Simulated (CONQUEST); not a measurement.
## CdTe under changes of volume

One of the cells (32.922 Å³/atom); the others are scaled copies at fixed shape and fractional positions:

```
CELL_PARAMETERS angstrom
4.53255 0.00000 0.00000
0.00000 4.53255 0.00000
0.00000 0.00000 6.41000
ATOMIC_POSITIONS crystal
Te 0.00000 0.50000 0.25000
Te 0.50000 0.00000 0.75000
Cd 0.00000 0.00000 0.00000
Cd 0.50000 0.50000 0.50000
```

- Program: CONQUEST 1.3
- Functional: PBEsol
- Potentials or basis: PseudoDojo NC PBEsol, DZP, grid of 48 × 48 × 60 points
- k mesh: 6 × 6 × 4
- Occupations: fermi-dirac, width 0.05 eV
- Spin: no spin polarisation

```csv
volume (Å³/atom),energy over the lowest point (meV/atom),pressure (GPa),gap on the mesh (eV)
30.947,61.53,6.0,1.21
31.605,39.82,4.6,1.13
32.263,23.33,3.4,1.06
32.922,11.58,2.3,0.99
33.580,4.09,1.4,0.92
34.239,?,?,?
34.897,0.00,-0.4,0.79
```

Q: What does the run at 34.239 Å³/atom give?

A: Energy over the lowest point 0.29 meV/atom; pressure 0.5 GPa; gap on the mesh 0.85 eV.

Worked out: A Birch-Murnaghan fit of order 3 (a polynomial in V^(-2/3)) to the other rows has its minimum at 34.64 Å³/atom with B0 = V·E''(V) = 41 GPa and B' = 4.8. It gives 0.34 meV/atom at 34.239 Å³/atom, against the run's 0.29, and -dE/dV = 0.5 GPa, against 0.5. A straight line through the other rows of the gap, of slope -3.48 eV per unit of ln V, gives 0.85 eV, against the run's 0.85.

Energies are extrapolated to zero smearing.

Caveats: spin-orbit coupling is left out, which moves the levels of the heavy elements; the basis of atomic orbitals isn't converged, which shifts pressures, moduli and gaps; the run breaks the cell's symmetry a little (some runs).

A mesh can miss the band edges.

Run times: 7 timed runs behind this (PBEsol equation of state) took 41 to 49 s of wall time each (median 46 s), on one thread of Intel Xeon Platinum 8488C (Sapphire Rapids). Launch command: `Conquest`. The hosts were shared with other jobs, which can slow a run.
